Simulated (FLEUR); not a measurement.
# TiSe (P6_3/mmc) in FLEUR: notebook, part 2 of 2

FLEUR MaX-R8.1 (later development tree).

## (6) Equation of state, LDA, 17.74 Å³/atom (volume scaled by 1.04)

Changes to inp.xml since step 5:

```diff
@@ -24,3 +24,3 @@
       <xi:include xmlns:xi="http://www.w3.org/2001/XInclude" href="sym.xml"> </xi:include>
-      <bulkLattice scale="1.0000000000">
+      <bulkLattice scale="1.0131594038">
          <bravaisMatrix>
```

Potentials or basis: all-electron, FLAPW.

Run with:

```bash
> inpgen -f crystal.txt -profile fastHighL
> # inp.xml edited to the form shown
> fleur_MPI
```

It took 97 s on 1 thread of Intel Xeon 6975P-C (Granite Rapids), shared host; peak memory 0.09 GiB.

Results (log left out):

```yaml
Free_energy: -178463.3216 eV
Band_gap_on_the_k_mesh: none (metal or under the smearing width)
Valence_electrons_inside_the_program's_atomic_spheres: Se 14.00; Ti 9.97 (radii Se 2.19, Ti 2.19 bohr)
```

## (7) Equation of state, LDA, 18.08 Å³/atom (volume scaled by 1.06)

Changes to inp.xml since step 6:

```diff
@@ -24,3 +24,3 @@
       <xi:include xmlns:xi="http://www.w3.org/2001/XInclude" href="sym.xml"> </xi:include>
-      <bulkLattice scale="1.0131594038">
+      <bulkLattice scale="1.0196128224">
          <bravaisMatrix>
```

Run with:

```bash
> inpgen -f crystal.txt -profile fastHighL
> # inp.xml edited to the form shown
> fleur_MPI
```

Wall time 100 s (1 thread of Intel Xeon 6975P-C (Granite Rapids), shared host); peak memory 0.09 GiB.

The run converged. Its results:

* Free energy: -178463.2446 eV
* Band gap on the k mesh: none (metal or under the smearing width)
* Valence electrons inside the program's atomic spheres: Se 13.98; Ti 9.95 (radii Se 2.19, Ti 2.19 bohr)

## (8) Equation of state, LDA

Potentials or basis: all-electron, FLAPW.

No new run: the results of the series are fitted here.

What came out:

* Equilibrium volume: 16.51 Å³/atom
* Bulk modulus at fixed shape and positions: 133 GPa
* Pressure derivative of the bulk modulus: 4.5 (rough: it moves with the points fitted)

Energy against volume, from the lowest point:
```tsv
volume (Å³/atom)	energy (meV/atom)
16.034	5.49
16.375	0.00
17.058	6.78
17.740	33.14
18.081	52.39
```

Caveat: the cell was scaled at fixed shape and fractional positions, which overstates the stiffness of a crystal with free parameters, most of all of layers and chains.

## (9) Band structure, LDA, spin-orbit coupling, no magnetisation

Changes to inp.xml since step 7:

```diff
@@ -6,3 +6,3 @@
    <calculationSetup>
-      <cutoffs Kmax="4.47" Gmax="13.9" GmaxXC="13.9" numbands="0"/>
+      <cutoffs Kmax="4.34" Gmax="13.4" GmaxXC="13.4" numbands="200"/>
       <scfLoop itmax="60" minDistance="0.00001" maxIterBroyd="15" imix="Anderson" alpha="0.05" precondParam="0.0" spinf="2.0" sdNocoIR="T"/>
@@ -11,3 +11,3 @@
       <magnetism jspins="1"/>
-      <soc l_soc="F" theta="0.0" phi="0.0" spav="F"/>
+      <soc l_soc="T" theta="0.0" phi="0.0" spav="F"/>
       <expertModes spex="0" secvar="F"/>
@@ -24,3 +24,3 @@
       <xi:include xmlns:xi="http://www.w3.org/2001/XInclude" href="sym.xml"> </xi:include>
-      <bulkLattice scale="1.0196128224">
+      <bulkLattice scale="1.0">
          <bravaisMatrix>
@@ -34,3 +34,3 @@
       <species name="Selenium (Se)" element="Se" atomicNumber="34">
-         <mtSphere radius="2.19" gridPoints="747" logIncrement="0.017"/>
+         <mtSphere radius="2.26" gridPoints="747" logIncrement="0.017"/>
          <atomicCutoffs lmax="9" lnonsphr="9"/>
@@ -49,3 +49,3 @@
       <species name="Titanium (Ti)" element="Ti" atomicNumber="22">
-         <mtSphere radius="2.19" gridPoints="747" logIncrement="0.016"/>
+         <mtSphere radius="2.26" gridPoints="747" logIncrement="0.016"/>
          <atomicCutoffs lmax="9" lnonsphr="9"/>
```

Input file crystal.txt:

```
TiSe
&input cartesian=F /
3.5590000000  0.0000000000  0.0000000000
-1.7795000000  3.0821844121  0.0000000000
0.0000000000  0.0000000000  6.2200000000
1.8897261246
1.0 1.0 1.0

4
34 0.6666666666  0.3333333332  0.7500000000
34 0.3333333332  0.6666666666  0.2500000000
22 -0.0000000001  -0.0000000001  0.5000000000
22 -0.0000000001  -0.0000000001  0.0000000000

&soc 0.0 0.0 /
&kpt div1=7 div2=7 div3=4 gamma=T /
```

Changes to inp.xml (bands) since step 2:

```diff
@@ -6,3 +6,3 @@
    <calculationSetup>
-      <cutoffs Kmax="4.34" Gmax="13.4" GmaxXC="13.4" numbands="0"/>
+      <cutoffs Kmax="4.34" Gmax="13.4" GmaxXC="13.4" numbands="200"/>
       <scfLoop itmax="60" minDistance="0.00001" maxIterBroyd="15" imix="Anderson" alpha="0.05" precondParam="0.0" spinf="2.0" sdNocoIR="T"/>
@@ -11,3 +11,3 @@
       <magnetism jspins="1"/>
-      <soc l_soc="F" theta="0.0" phi="0.0" spav="F"/>
+      <soc l_soc="T" theta="0.0" phi="0.0" spav="F"/>
       <expertModes spex="0" secvar="F"/>
```

Potentials or basis: all-electron, FLAPW.

Run with:

```bash
> inpgen -f crystal.txt -profile fastHighL
> # inp.xml edited to the form shown
> fleur_MPI
> fleur_MPI   # second run, on inp.xml (bands)
```

Log:

```text
Welcome to FLEUR        (www.flapw.de)
      MaX-Release 8.1          (www.max-centre.eu)

 ========== k-point set info ==========
 Selected k-point list: default-1
 k-point list type: mesh
 7 x 7 x 4
 Number of k points: 27

 ------------Calculation Setup---------------------------
 Number of MPI-tasks      :            1
 Number of PE/node        :            1
 Number of OMP-threads    :            1
 Most efficient MPI parallelization for:
           1           3           9          27
 Additional eigenvalue parallelization possible
 Number of basis functions:          793
 Approximate size of matrices (H+S) per k-point:         0.009 GB
 --------------------------------------------------------
 Iteration:     1   Distance:       5.37019043 me/bohr^3
 Iteration:     2   Distance:       5.01789457 me/bohr^3
 Iteration:     3   Distance:       1.77926627 me/bohr^3
 Iteration:     4   Distance:       0.63057302 me/bohr^3
 Iteration:     5   Distance:       0.51436834 me/bohr^3
 Iteration:     6   Distance:       0.17847211 me/bohr^3
 Iteration:     7   Distance:       0.06156225 me/bohr^3
 Iteration:     8   Distance:       0.05206640 me/bohr^3
 Iteration:     9   Distance:       0.00840503 me/bohr^3
 Iteration:    10   Distance:       0.00306149 me/bohr^3
 Iteration:    11   Distance:       0.00071547 me/bohr^3
 Iteration:    12   Distance:       0.00015414 me/bohr^3
 Iteration:    13   Distance:       0.00021148 me/bohr^3
 Iteration:    14   Distance:       0.00001507 me/bohr^3
 Iteration:    15   Distance:       0.00002090 me/bohr^3
 Iteration:    16   Distance:       0.00001700 me/bohr^3
 Iteration:    17   Distance:       0.00000492 me/bohr^3

 ********************************************************************
 Run finished successfully
 Stop message:
   all done
 ********************************************************************
```

Run time: 6.9 min. Hardware: 1 thread of Intel Xeon 6975P-C (Granite Rapids), shared host; peak memory 0.23 GiB.

Results:

```yaml
Free_energy: -178463.4925 eV
Band_gap_along_the_path: none (metal or under the smearing width)
Valence_electrons_inside_the_program's_atomic_spheres: Se 14.27; Ti 10.16 (radii Se 2.26, Ti 2.26 bohr)
```

Levels at the corners of the path, in eV from the Fermi level:
| point | band 53 | band 54 | band 55 | band 56 | band 57 | band 58 | band 59 | band 60 |
| --- | --- | --- | --- | --- | --- | --- | --- | --- |
| Γ | -1.47 | -1.47 | -0.46 | -0.46 | -0.45 | -0.45 | -0.44 | -0.44 |
| M | -2.02 | -2.02 | -0.29 | -0.29 | 0.67 | 0.67 | 1.08 | 1.08 |
| K | 0.13 | 0.13 | 0.36 | 0.36 | 0.36 | 0.36 | 0.48 | 0.48 |
| Γ | -1.47 | -1.47 | -0.46 | -0.46 | -0.45 | -0.45 | -0.44 | -0.44 |
| A | 0.09 | 0.09 | 0.09 | 0.09 | 0.10 | 0.10 | 0.10 | 0.10 |
| L | -1.03 | -1.03 | -1.03 | -1.03 | 1.21 | 1.21 | 1.21 | 1.21 |
| H | -0.28 | -0.28 | -0.28 | -0.28 | 0.78 | 0.78 | 0.79 | 0.79 |
| A | 0.09 | 0.09 | 0.09 | 0.09 | 0.10 | 0.10 | 0.10 | 0.10 |
| L | -1.03 | -1.03 | -1.03 | -1.03 | 1.21 | 1.21 | 1.21 | 1.21 |
| M | -2.02 | -2.02 | -0.29 | -0.29 | 0.67 | 0.67 | 1.08 | 1.08 |
| K | 0.13 | 0.13 | 0.36 | 0.36 | 0.36 | 0.36 | 0.48 | 0.48 |
| H | -0.28 | -0.28 | -0.28 | -0.28 | 0.78 | 0.78 | 0.79 | 0.79 |

Core levels (eV from the Fermi level):
```csv
atom,levels
1 Se,"1s1/2 -12475.0, 2s1/2 -1599.5, 2p1/2 -1435.8, 2p3/2 -1394.2, 3s1/2 -208.1, 3p1/2 -152.2, 3p3/2 -146.3"
2 Se,"1s1/2 -12475.0, 2s1/2 -1599.5, 2p1/2 -1435.8, 2p3/2 -1394.2, 3s1/2 -208.1, 3p1/2 -152.2, 3p3/2 -146.3"
3 Ti,"1s1/2 -4849.8, 2s1/2 -529.9, 2p1/2 -442.2, 2p3/2 -436.5"
4 Ti,"1s1/2 -4849.8, 2s1/2 -529.9, 2p1/2 -442.2, 2p3/2 -436.5"
```

Caveat: spin-orbit coupling is added in second variation on a limited number of bands.
